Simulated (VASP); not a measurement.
# MgTe (P6_3/mmc) in VASP: a series of runs

One crystal, MgTe, is run at these levels: PBE, PBEsol+D3; tasks: single point, molecular dynamics.

Program: VASP 6.6.1. These are calculated values, not measurements. Logs are shortened: lines on timing, memory, paths and dates and some standing lists are left out, and cuts for length are marked.

### Step 1. The crystal as given

It takes space group P6_3/mmc (No. 194, hexagonal). Conventional cell: a = 4.214 Å, b = 4.214 Å, c = 6.862 Å, α = 90.00°, β = 90.00°, γ = 120.00°. Around Te (site symmetry -6m2) lie 6 Mg at 2.98 Å. Mg (site symmetry -3m) has 6 Te at 2.98 Å as nearest neighbours.

The cell comes from a database or a generator and needn't be the stable form of this composition.

### Step 2. Single point, PBE

File INCAR:

```
  ALGO = Fast
  EDIFF = 1E-7
  ENCUT = 520
  GGA = PE
  ISIF = 2
  ISMEAR = 0
  LASPH = T
  LCHARG = T
  LELF = T
  LREAL = F
  LVHAR = T
  LWAVE = F
  NELM = 60
  PREC = Accurate
  SIGMA = 0.02
```

File KPOINTS:

```
k-points
0
Gamma
  7 7 4
```

File POSCAR:

```
MgTe
1.0
    4.2142942202      0.0000000000      0.0000000000
   -2.1071471101      3.6496858537      0.0000000000
    0.0000000000      0.0000000000      6.8621117800
Te Mg
2 2
Direct
    0.6666666667      0.3333333333      0.7500000000
    0.3333333333      0.6666666667      0.2500000000
    0.0000000000      0.0000000000      0.0000000000
    0.0000000000      0.0000000000      0.5000000000
```

Potentials or basis: VASP PAW PBE potentials, release 54 (Te, Mg).

Command:

```
$ cat potpaw_PBE.54/Te/POTCAR potpaw_PBE.54/Mg/POTCAR > POTCAR
$ mpirun -np 1 vasp_std > vasp.out
```

OUTCAR:

```text
EDIFF = 1E-7
   ENCUT = 520
   GGA = PE
   ISIF = 2
   ISMEAR = 0
   LASPH = T
   LREAL = F
   NELM = 60
   PREC = Accurate

 ion  position               nearest neighbor table
   1  0.667  0.333  0.750-   3 2.98   4 2.98   3 2.98   4 2.98   3 2.98   4 2.98
   2  0.333  0.667  0.250-   3 2.98   4 2.98   3 2.98   4 2.98   3 2.98   4 2.98
   3  0.000  0.000  0.000-   1 2.98   2 2.98   2 2.98   1 2.98   1 2.98   2 2.98   4 3.43   4 3.43

   4  0.000  0.000  0.500-   1 2.98   2 2.98   2 2.98   1 2.98   1 2.98   2 2.98   3 3.43   3 3.43

  LATTYP: Found a hexagonal cell.
 ALAT       =     4.2142942202
 C/A-ratio  =     1.6282944240

  Lattice vectors:

 A1 = (   4.2142942202,   0.0000000000,   0.0000000000)
 A2 = (  -2.1071471101,   3.6496858537,   0.0000000000)
 A3 = (   0.0000000000,   0.0000000000,   6.8621117800)

Analysis of symmetry for initial positions (statically):
=====================================================================
 Subroutine PRICEL returns:
 Original cell was already a primitive cell.

 Routine SETGRP: Setting up the symmetry group for a
 hexagonal supercell.

 Subroutine GETGRP returns: Found 24 space group operations
 (whereof 12 operations were pure point group operations)
 out of a pool of 24 trial point group operations.

The static configuration has the point symmetry D_3d.
 The point group associated with its full space group is D_6h.

Analysis of symmetry for dynamics (positions and initial velocities):
=====================================================================
 Subroutine PRICEL returns:
 Original cell was already a primitive cell.

 Routine SETGRP: Setting up the symmetry group for a
 hexagonal supercell.

 Subroutine GETGRP returns: Found 24 space group operations
 (whereof 12 operations were pure point group operations)
 out of a pool of 24 trial point group operations.

The dynamic configuration has the point symmetry D_3d.
 The point group associated with its full space group is D_6h.

 Subroutine INISYM returns: Found 24 space group operations
 (whereof 12 operations are pure point group operations),
 and found     1 'primitive' translations

----------------------------------------------------------------------------------------

                                     Primitive cell

  volume of cell :     105.5451

  direct lattice vectors                    reciprocal lattice vectors
     4.214294220  0.000000000  0.000000000     0.237287657  0.136998092  0.000000000
    -2.107147110  3.649685854  0.000000000     0.000000000  0.273996185  0.000000000
     0.000000000  0.000000000  6.862111780     0.000000000  0.000000000  0.145727734

  length of vectors
     4.214294220  4.214294220  6.862111780     0.273996185  0.273996185  0.145727734

  position of ions in fractional coordinates (direct lattice)
     0.666666667  0.333333333  0.750000000
     0.333333333  0.666666667  0.250000000
     0.000000000  0.000000000  0.000000000
     0.000000000  0.000000000  0.500000000

  ion indices of the primitive-cell ions
   primitive index   ion index
                 1           1
                 2           2
                 3           3
                 4           4

----------------------------------------------------------------------------------------

 KPOINTS: k-points

Automatic generation of k-mesh.
 Grid dimensions read from file:
 generate k-points for:    7    7    4

 Generating k-lattice:

  Cartesian coordinates                     Fractional coordinates (reciprocal lattice)
     0.033898237  0.019571156  0.000000000     0.142857143  0.000000000  0.000000000
     0.000000000  0.039142312  0.000000000     0.000000000  0.142857143  0.000000000
     0.000000000  0.000000000  0.036431933     0.000000000  0.000000000  0.250000000

  Length of vectors
     0.039142312  0.039142312  0.036431933

  Shift w.r.t. Gamma in fractional coordinates (k-lattice)
     0.000000000  0.000000000  0.000000000

 Subroutine IBZKPT returns following result:
 ===========================================

 Found     24 irreducible k-points:

 Following reciprocal coordinates:
            Coordinates               Weight
  0.000000  0.000000  0.000000      1.000000
  0.142857 -0.000000  0.000000      6.000000
  0.285714  0.000000  0.000000      6.000000
  0.428571 -0.000000  0.000000      6.000000
  0.142857  0.142857  0.000000      6.000000
  0.285714  0.142857  0.000000     12.000000
[... 16 lines left out ...]
  0.428571  0.142857  0.500000      6.000000
  0.285714  0.285714  0.500000      6.000000
   k-points           NKPTS =     24   k-points in BZ     NKDIM =     24   number of bands    NBANDS=     12
   number of dos      NEDOS =    301   number of ions     NIONS =      4
   total plane-waves  NPLWV =  55296
   dimension x,y,z NGX =    32 NGY =   32 NGZ =   54
   dimension x,y,z NGXF=    64 NGYF=   64 NGZF=  108
   ions per type =               2   2
   NGX,Y,Z   is equivalent  to a cutoff of  12.62, 12.62, 13.08 a.u.
[... 83 lines left out ...]

 k-point     2 :       0.1429   -0.0000    0.0000
  band No.  band energies     occupation
      1      -6.7552      2.00000
      2      -5.6956      2.00000
      3      -0.0951      2.00000
      4       2.7721      2.00000
      5       3.3779      2.00000
      6       3.5908      2.00000
      7       4.4258      2.00000
      8       4.4364      2.00000
      9       7.5348      0.00000
     10       8.2638      0.00000
     11       9.0887      0.00000
     12       9.2692      0.00000

 k-point     3 :       0.2857    0.0000    0.0000
  band No.  band energies     occupation
      1      -6.3558      2.00000
      2      -5.5169      2.00000
      3       0.5126      2.00000
      4       1.0982      2.00000
      5       2.0174      2.00000
      6       3.0472      2.00000
      7       3.9175      2.00000
      8       4.2156      2.00000
      9       7.4441      0.00000
     10       7.7011      0.00000
     11       8.1039      0.00000
     12       9.4069      0.00000

 k-point     4 :       0.4286   -0.0000    0.0000
  band No.  band energies     occupation
      1      -5.8887      2.00000
      2      -5.4448      2.00000
      3       0.0789      2.00000
      4       1.1410      2.00000
      5       1.3983      2.00000
      6       2.7251      2.00000
      7       2.9527      2.00000
      8       4.0122      2.00000
      9       6.9140      0.00000
     10       7.0312      0.00000
     11       7.8806      0.00000
     12       9.0194      0.00000

 k-point     5 :       0.1429    0.1429    0.0000
  band No.  band energies     occupation
      1      -6.4800      2.00000
      2      -5.5626      2.00000
      3       0.3142      2.00000
      4       1.7449      2.00000
      5       2.0430      2.00000
      6       3.4566      2.00000
      7       3.8053      2.00000
      8       4.1362      2.00000
      9       7.9062      0.00000
     10       8.3616      0.00000
     11       8.8936      0.00000
     12       9.2904      0.00000
[... 228 lines left out ...]
      1      -6.0750      2.00000
      2      -6.0750      2.00000
      3       1.2476      2.00000
      4       1.2476      2.00000
      5       2.7932      2.00000
      6       2.7932      2.00000
      7       3.5198      2.00000
      8       3.5198      2.00000
      9       7.9674      0.00000
     10       7.9674      0.00000
     11       9.4000      0.00000
     12       9.4000      0.00000

 k-point    22 :       0.2857    0.1429    0.5000
  band No.  band energies     occupation
      1      -5.7474      2.00000
      2      -5.7474      2.00000
      3       0.5305      2.00000
      4       0.5305      2.00000
      5       2.3212      2.00000
      6       2.3212      2.00000
      7       3.4756      2.00000
      8       3.4756      2.00000
      9       7.4364      0.00000
     10       7.4364      0.00000
     11       9.2617      0.00000
     12       9.2617      0.00000

 k-point    23 :       0.4286    0.1429    0.5000
  band No.  band energies     occupation
      1      -5.5781      2.00000
      2      -5.5781      2.00000
      3       0.1494      2.00000
      4       0.1494      2.00000
      5       2.1193      2.00000
      6       2.1193      2.00000
      7       3.6425      2.00000
      8       3.6425      2.00000
      9       7.0808      0.00000
     10       7.0808      0.00000
     11       8.8970      0.00000
     12       8.8970      0.00000

 k-point    24 :       0.2857    0.2857    0.5000
  band No.  band energies     occupation
      1      -5.5408      2.00000
      2      -5.5408      2.00000
      3       0.4886      2.00000
      4       0.4886      2.00000
      5       1.3228      2.00000
      6       1.3228      2.00000
      7       3.7839      2.00000
      8       3.7839      2.00000
      9       7.6413      0.00000
     10       7.6413      0.00000
     11       8.4970      0.00000
     12       8.4970      0.00000

------------------------ aborting loop because EDIFF is reached ----------------------------------------

  FORCE on cell =-STRESS in cart. coord.  units (eV):
  Direction    XX          YY          ZZ          XY          YZ          ZX
  --------------------------------------------------------------------------------------
  -------------------------------------------------------------------------------------
  Total        0.3460091      0.3460091      0.2600704      0.0000000      0.0000000      0.0000000
  in kB        5.2524262      5.2524262      3.9478756      0.0000000      0.0000000      0.0000000
  external PRESSURE =       4.8175760 kB  Pullay stress =       0.0000000 kB

 VOLUME and BASIS-vectors are now :
 -----------------------------------------------------------------------------
  energy-cutoff  :      520.00
  volume of cell :      105.55
      direct lattice vectors                 reciprocal lattice vectors
     4.214294220  0.000000000  0.000000000     0.237287657  0.136998092  0.000000000
    -2.107147110  3.649685854  0.000000000     0.000000000  0.273996185  0.000000000
     0.000000000  0.000000000  6.862111780     0.000000000  0.000000000  0.145727734

 POSITION                                       TOTAL-FORCE (eV/Angst)
 -----------------------------------------------------------------------------------
      2.10715      1.21656      5.14658        -0.000000     -0.000000      0.000000
     -0.00000      2.43312      1.71553         0.000000      0.000000      0.000000
      0.00000      0.00000      0.00000        -0.000000      0.000000      0.000000
      0.00000      0.00000      3.43106        -0.000000      0.000000      0.000000
 -----------------------------------------------------------------------------------
    total drift:                                0.000000     -0.000000      0.000000

  FREE ENERGIE OF THE ION-ELECTRON SYSTEM (eV)
  ---------------------------------------------------
  free  energy   TOTEN  =       -12.6154574772 eV

  energy  without entropy=      -12.6154574772  energy(sigma->0) =      -12.61545748
```

It took 51 s on 1 thread of AMD EPYC 7R13 (Zen 3), shared host; peak memory 0.2 GiB.

What came out:

```
Free energy            : -12.6155 eV
Pressure               : 0.5 GPa
Band gap on the k mesh : 1.04 eV, indirect (least direct gap 1.85 eV)
```

Levels at points of the mesh, in eV from the valence-band top:
```csv
k point,band 6,band 7,band 8,band 9,band 10,band 11
"(0.00, 0.00, 0.00)",-0.15,-0.15,0.00,1.85,2.97,5.13
"(0.00, 0.00, 0.50)",-0.35,-0.35,-0.35,2.96,2.96,4.99
```

Caveat: spin-orbit coupling is left out, which moves the levels of the heavy elements; an odd mesh through Γ misses points on the zone boundary, where band edges often lie.

### Step 3. Single point, PBE

File run.py:

```python
from ase.calculators.vasp import Vasp
from ase.dft.bandgap import bandgap
from ase.io import read

atoms = read('POSCAR')
calc = Vasp(
    directory='calc',
    xc='pbe',
    pp='PBE',
    setups='recommended',
    pp_version='54',
    prec='Accurate',
    encut=520,
    ediff=1e-07,
    ismear=0,
    sigma=0.02,
    lreal=False,
    lasph=True,
    nelm=100,
    algo='Fast',
    isif=2,
    lwave=False,
    lcharg=True,
    lelf=True,
    lvhar=True,
    kpts=[7, 7, 4],
    gamma=True,
    nbands=16,
)
atoms.calc = calc

print('energy (eV):', atoms.get_potential_energy())
print('free energy (eV):', atoms.get_potential_energy(force_consistent=True))
print('forces (eV/A):')
print(atoms.get_forces())
print('stress (eV/A^3, Voigt):', atoms.get_stress())
print('Fermi level (eV):', calc.get_fermi_level())
gap, top, bottom = bandgap(calc)
print('band gap (eV):', gap, 'from (spin, k, band)', top, 'to', bottom)
```

POSCAR is that of step 2.

Potentials or basis: VASP PAW PBE potentials, release 54 (Te, Mg).

Command:

```
$ python run.py
```

Wall time 54 s (1 thread of AMD EPYC 7R13 (Zen 3), shared host); peak memory 0.2 GiB.

It converged, with:

```
Free energy            : -12.6155 eV
Pressure               : 0.5 GPa
Band gap on the k mesh : 1.04 eV, indirect (least direct gap 1.85 eV)
```

Stress tensor (GPa, compression positive):
```
0.53 0.00 0.00
0.00 0.53 0.00
0.00 0.00 0.39
```

Levels at points of the mesh, in eV from the valence-band top:
| k point | band 5 | band 6 | band 7 | band 8 | band 9 | band 10 | band 11 | band 12 |
| --- | --- | --- | --- | --- | --- | --- | --- | --- |
| (0.00, 0.00, 0.00) | -0.57 | -0.15 | -0.15 | 0.00 | 1.85 | 2.97 | 5.13 | 5.32 |
| (0.00, 0.00, 0.50) | -0.35 | -0.35 | -0.35 | -0.35 | 2.96 | 2.96 | 4.99 | 4.99 |

Caveat: spin-orbit coupling is left out, which moves the levels of the heavy elements; an odd mesh through Γ misses points on the zone boundary, where band edges often lie.

### Step 4. Molecular dynamics, PBEsol+D3 (volume scaled by 1.15)

File INCAR:

```
SYSTEM = MgTe
PREC = Normal
ENCUT = 420
EDIFF = 1E-5
ISMEAR = 0
SIGMA = 0.1
LREAL = Auto
LASPH = .TRUE.
NELM = 100
ALGO = Fast
ISIF = 2
LWAVE = .FALSE.
LCHARG = .FALSE.
GGA = PS
IVDW = 11
IBRION = 0
NSW = 30
POTIM = 2
TEBEG = 300
TEEND = 300
ISYM = 0
NELMIN = 4
RANDOM_SEED = 294492 0 0
MDALGO = 2
SMASS = 1
```

File KPOINTS:

```
Automatic mesh
0
G
  2 2 2
  0 0 0
```

File POSCAR:

```
MgTe
1.0
    8.8305440570      0.0000000000      0.0000000000
   -4.4152720284      7.6474754826      0.0000000000
    0.0000000000      0.0000000000      7.1893628246
Te Mg
8 8
Direct
    0.3333333334      0.1666666667      0.7500000000
    0.3333333334      0.6666666666      0.7500000000
    0.8333333334      0.1666666667      0.7500000000
    0.8333333333      0.6666666666      0.7500000000
    0.1666666667      0.3333333334      0.2500000000
    0.1666666667      0.8333333334      0.2500000000
    0.6666666667      0.3333333334      0.2500000000
    0.6666666667      0.8333333334      0.2500000000
    0.0000000000      0.0000000000      0.0000000000
    0.0000000000      0.5000000000      0.0000000000
    0.5000000000      0.0000000000      0.0000000000
    0.5000000000      0.5000000000      0.0000000000
    0.0000000000      0.0000000000      0.5000000000
    0.0000000000      0.5000000000      0.5000000000
    0.5000000000      0.0000000000      0.5000000000
    0.5000000000      0.5000000000      0.5000000000
```

Potentials or basis: VASP PAW PBE potentials, release 64 (Te, Mg).

Command:

```
$ cat potpaw_PBE.64/Te/POTCAR potpaw_PBE.64/Mg/POTCAR > POTCAR
$ mpirun -np 1 vasp_std > vasp.out
```

Wall time 13 min (1 thread of AMD EPYC 7R13 (Zen 3), shared host); peak memory 0.41 GiB.

Results (log left out):

* Dispersion energy per atom: -0.198 eV

Step by step:
```csv
step,potential energy change (eV),largest force (eV/Å),pressure (GPa),volume (Å³),temperature (K)
1,0.0000,0.0000,-6.64,485.51,300
2,0.0011,0.0577,-6.62,485.51,299
3,0.0039,0.0507,-6.62,485.51,298
4,0.0070,0.1056,-6.60,485.51,296
5,0.0120,0.1098,-6.56,485.51,294
6,0.0179,0.1195,-6.53,485.51,291
7,0.0247,0.1468,-6.51,485.51,287
8,0.0320,0.1874,-6.48,485.51,284
9,0.0403,0.2573,-6.46,485.51,279
10,0.0498,0.2992,-6.44,485.51,274
11,0.0607,0.3268,-6.42,485.51,269
12,0.0729,0.3029,-6.36,485.51,263
13,0.0858,0.3581,-6.34,485.51,256
14,0.0990,0.3412,-6.32,485.51,250
15,0.1123,0.3492,-6.30,485.51,243
16,0.1256,0.3718,-6.26,485.51,237
17,0.1390,0.4108,-6.23,485.51,230
18,0.1521,0.4271,-6.20,485.51,224
19,0.1650,0.4301,-6.17,485.51,218
20,0.1775,0.4599,-6.15,485.51,212
21,0.1896,0.4710,-6.12,485.51,206
22,0.2012,0.5001,-6.08,485.51,200
23,0.2128,0.5458,-6.08,485.51,195
24,0.2239,0.5576,-6.03,485.51,190
25,0.2343,0.5286,-5.98,485.51,186
26,0.2440,0.5342,-5.98,485.51,182
27,0.2532,0.5335,-5.95,485.51,178
28,0.2622,0.5498,-5.94,485.51,174
29,0.2712,0.5615,-5.93,485.51,170
30,0.2799,0.5699,-5.89,485.51,167
```

Caveat: the k mesh is coarse (spacing up to 0.44 Å⁻¹), so the values aren't converged; the PAW data sets were made with another functional, which shifts forces and pressure a little.

### Step 5. The reference run

An earlier run on the cell as given: functional PBE; potentials or basis VASP PAW PBE potentials, release 64 (Te, Mg); cutoff 520 eV; k mesh 7 × 7 × 4; occupations fermi-dirac, width 0.05 eV; no spin polarisation.

- Pressure: 0.5 GPa
- Band gap on the k mesh: 1.04 eV, indirect (least direct gap 1.85 eV)

### Step 6. Summary

```tsv
task	level	potentials or basis	cell	k mesh	cutoff (eV)	smearing	supercell matrix	temperature	mesh quality	gap on the mesh (eV)	pressure (GPa)
single point	PBE	VASP PAW PBE potentials, release 54 (Te, Mg)	as given	7 × 7 × 4	520	gaussian 0.02 eV	-	-	not flagged	1.04	0.5
molecular dynamics	PBEsol+D3	VASP PAW PBE potentials, release 64 (Te, Mg)	volume scaled by 1.15	2 × 2 × 2	420	gaussian 0.1 eV	[2, 0, 0, 0, 2, 0, 0, 0, 1]	300	coarse	-	-
single point	PBE	VASP PAW PBE potentials, release 64 (Te, Mg)	as given	7 × 7 × 4	520	fermi-dirac 0.05 eV	-	-	not flagged	1.04	0.5
```

Alike in all rows: no spin polarisation.

Caveats: some runs use coarse meshes; spin-orbit coupling is left out, which moves the levels of the heavy elements (some runs); an odd mesh through Γ misses points on the zone boundary, where band edges often lie (some runs); the PAW data sets were made with another functional, which shifts forces and pressure a little (some runs).

Absolute energies hang on the potentials; compare differences alone.
